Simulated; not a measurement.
A sound run on NiHg (P4/mmm), no spin polarisation (DFT, r2SCAN, PAW with the program's default frozen-core files, scalar-relativistic):

```yaml
crystal:
  lattice:
    - [2.9839906166, -2.9839906166, 0.0]
    - [2.9839906166, 2.9839906166, 0.0]
    - [2.9839906166, 0.0, 3.14]
  atoms:
    - { symbol: Ni, position: [0.75, 0.25, 0.5] }
    - { symbol: Ni, position: [0.25, 0.75, 0.5] }
    - { symbol: Hg, position: [0.0, 0.0, 0.0] }
    - { symbol: Hg, position: [0.5, 0.5, 0.0] }
kpoints:
  mp_grid: { grid: [11, 11, 11] }
scf:
  occupations: { method: fermi_dirac, width: 0.1 }
  lower_state_search: "off"
hamiltonian:
  xc: r2scan
  pseudopotentials: { kind: paw }
output:
  forces: true
  stress: true
  eigenvalues: true
```

It converged in 9 iterations. The run has no spin polarisation. Pressure 12.86 GPa.

The input is then changed, output keys apart:

```diff
-  occupations: { method: fermi_dirac, width: 0.1 }
+  occupations: { method: methfessel_paxton, width: 2.0 }
+  max_iter: 50
```

**Question.** How does the run end?

**Answer.** The run converged. Free energy -39344.6464 eV against -39345.1829 eV (not comparable, since the functional, the files or the filling changed), cell moment 0.00 μB, pressure 13.45 GPa. These settings were drawn wide on purpose, so the numbers show their effect and aren't offered as converged values. The fault put in on purpose is a smearing of electronvolts; the log may name another complaint first.
```
band count auto-derived: 55 (N_el = 76.0; filled up to band 38; 46 by the electrons, moments and atoms)
Engine: dft
Pseudopotentials: kind: paw
Pseudopotential: Ni, paw, valence charge 18, recommended cutoff 500 eV (meta_gga), Ni.paw
Pseudopotential: Hg, paw, valence charge 20, recommended cutoff 500 eV (meta_gga), Hg.paw
Functional definition: r2SCAN
  parameter k0 = 0.174
  parameter k1 = 0.065
  parameter a1 = 4.9479
  exchange = r2scan_x(k0 = k0, k1 = k1, a1 = a1)
  correlation = r2scan_c
Crystal: 4 atoms, lattice volume = 55.918 Å³
Basis set: ecut = 500 eV, 1403 PW (Γ), exchange–correlation on 128×128×128 points (64 copies of the dense FFT grid, shifted against one another)
Bands: 55, of which v1, the nominal top of the filled ones, is band 38 counted from 1 (37 counted from 0)
Symmetry: 32 space group operations
Space group: P4/mmm (ITA 123), of the structure as read, at distance tolerance 3.8e-5 Å
k-points: 126 of 1331
Non-local potential: Ni, projectors of the file, l = 0: 3, l = 1: 2, l = 2: 3, l = 3: 1
[...]
  Σ components = -39344.646363   (vs F -39344.646363, Δ=0.00e0)
--- Forces (eV/Å), atoms counted from 1 ---
  atom   1  Ni    -0.00000000     0.00000000     0.00000000
  atom   2  Ni    -0.00000000     0.00000000     0.00000000
  atom   3  Hg    -0.00000000    -0.00000000    -0.00000000
  atom   4  Hg    -0.00000000     0.00000000    -0.00000000
  max |Σ_I F_I| component: 5.18e-26 eV/Å
--- Stress (GPa, compression-positive) ---
       13.799951       0.000000       0.000000
       -0.000000      13.799951       0.000000
        0.000000       0.000000      12.759474
  P = ⅓ Tr σ = 13.4531 GPa (134.531 kbar)
--- Band table (eV; the first three rows and the last of 126) ---
  k-point 0: bands = ["-97.3829", "-97.3789", "-85.8989", "-85.8969", "-45.2314", "-45.2314", "-45.2053", "-45.2022", "-45.1946", "-45.1946", "-44.8621", "-44.8621", "-44.8594", "-44.8366", "-44.8354", "-44.8354", "9.2494", "11.1050", "11.2393", "11.3686", "11.5492", "11.5492", "13.1978", "13.1978", "13.3740", "14.0991", "14.3298", "17.4550", "17.5131", "17.5131", "18.6741", "18.8205", "19.6507",  …
  k-point 1: bands = ["-97.3828", "-97.3789", "-85.8989", "-85.8969", "-45.2333", "-45.2333", "-45.2032", "-45.2030", "-45.1935", "-45.1935", "-44.8603", "-44.8603", "-44.8588", "-44.8387", "-44.8364", "-44.8364", "9.3959", "11.1315", "11.3230", "11.3263", "11.6031", "11.6031", "13.1640", "13.1640", "13.3876", "13.8600", "14.3273", "17.4418", "17.5653", "17.5653", "18.6329", "18.8184", "19.5704",  …
  k-point 2: bands = ["-97.3827", "-97.3791", "-85.8989", "-85.8970", "-45.2384", "-45.2384", "-45.2059", "-45.1969", "-45.1904", "-45.1904", "-44.8571", "-44.8557", "-44.8557", "-44.8441", "-44.8391", "-44.8391", "9.8005", "11.2040", "11.2144", "11.5892", "11.7519", "11.7519", "13.0739", "13.0739", "13.2784", "13.4246", "14.3207", "17.4031", "17.7256", "17.7256", "18.5208", "18.7787", "19.3681",  …
  k-point 125: bands = ["-97.3812", "-97.3805", "-85.8981", "-85.8977", "-45.2582", "-45.2378", "-45.2337", "-45.1814", "-45.1777", "-45.1763", "-44.8634", "-44.8525", "-44.8474", "-44.8473", "-44.8388", "-44.8378", "10.9562", "11.2410", "11.4667", "11.7056", "12.4756", "12.4804", "12.6124", "12.6998", "13.4478", "14.0818", "14.5630", "16.7067", "16.9098", "18.2058", "18.6290", "18.7008", "18.7738 …
```

Timing: of two timed runs behind this (inputs of 4 atoms), the shorter took 14 s of wall time and the longer 15 s, on 2 threads of Intel Xeon Platinum 8488C (Sapphire Rapids). Launch command: `dft run input.yaml --threads 2 --pin off --max-ram 6144MiB --backend cpu --events-out ev --progress --plain --runs-dir out`. The hosts were shared with other jobs. The program was a development build.
